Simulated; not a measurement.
MnGa4:

```
Ga Mn
1.0
    -2.77186    2.77186    2.77186
     2.77186   -2.77186    2.77186
     2.77186    2.77186   -2.77186
Ga Mn
4 1
Direct
  0.50000 0.50000 0.50000
  0.50000 0.00000 0.00000
  0.00000 0.50000 0.00000
  0.00000 0.00000 0.50000
  0.00000 0.00000 0.00000
```

The cell is a database's computed one.

Base run:

| Property | Result |
| --- | --- |
| Program | unnamed code |
| Functional | PBEsol |
| Potentials or basis | built-in PAW |
| Cutoff | 420 eV (not typed: the program's choice for these potentials) |
| k mesh | 7 × 7 × 7 |
| Occupations | fermi-dirac, width 0.05 eV |
| Spin | no spin polarisation |

Its results: band gap on the k mesh none (metal or under the smearing width); pressure -2.0 GPa.

Task: The run is repeated on the same cell with these changes: spin from no spin polarisation to collinear spin, ferromagnetic start. What comes out?

Result: Band gap on the k mesh none (metal or under the smearing width); pressure -1.8 GPa; net moment 0.55 μB per cell; site moments Ga -0.01; Mn +0.59 μB.

Caveats: the PAW data sets come from PBE, with cores solved anew for the run's functional, which leaves a small shift of forces and pressure; the moment fell far below its start of 4 μB, so a state of higher moment may lie lower in energy (some runs).

Timing: of two timed runs behind this (PBEsol single point; inputs of 5 atoms), the shorter needed 4.9 s of wall time and the longer 13 s, on one thread of Intel Xeon at 2.3 GHz. Launch command: `dft run input.yaml --threads 1 --pin off --max-ram 3584MiB --backend cpu --events-out ev --progress --plain --runs-dir out`. The hosts were shared, so the times are rough. The program was a development build.
